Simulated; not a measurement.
# Relaxed lattice of Ni3Ge against the functional

Method: plane-wave DFT with PAW (420 eV, 500 eV for r²SCAN). Each run relaxes cell and atoms to zero pressure from this start:

```xyz
4
Lattice="3.5303 0.0000 0.0000 0.0000 3.5303 0.0000 0.0000 0.0000 3.5303" Properties=species:S:1:pos:R:3 pbc="T T T"
Ni    1.7652    0.0000    1.7652
Ni    0.0000    1.7652    1.7652
Ni    1.7652    1.7652    0.0000
Ge    0.0000    0.0000    0.0000
```

* Γ-centred k-mesh: 12×12×12
* occupation rule: Gaussian smearing, 0.1 eV
* spin treatment: unpolarised

Lengths are those of the conventional cell, space group Pm-3m.

| functional | a (Å) | volume (Å³/atom) | gap on mesh (eV) |
| --- | --- | --- | --- |
| LDA | 3.489 | 10.62 | metal |
| PBEsol | 3.525 | 10.95 | metal |
| r2SCAN | 3.533 | 11.02 | metal |

What does PBE give?

It gives:

```
functional a (Å) volume (Å³/atom) gap on mesh (eV)
       PBE  3.578             11.45             metal
```

Cost: 4 runs of about 6.4 core-minutes in all, on Intel Xeon Processor @ 2.50GHz (Skylake/Cascade Lake) (shared hosts).